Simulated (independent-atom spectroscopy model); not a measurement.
Model calculation of the refractive index n = 1 − δ + i β from Henke atomic scattering factors, independent atoms; the tables cover 30 eV to 30 keV.

The intended calculation: BaGd₂CoO₅, density 7.643 g/cm³, photon energy 1740 eV.

Task: This was typed. What does the program do?

```yaml
formula: BaGd2CoO5
density: 7.643   # g/cm3
photon_energy: 1.74   # eV
```

Result: It refuses the input: photon energy outside the tables. The energy was typed in keV where eV is read. The sound input gives δ = 3.763e-04 and β = 1.615e-04.
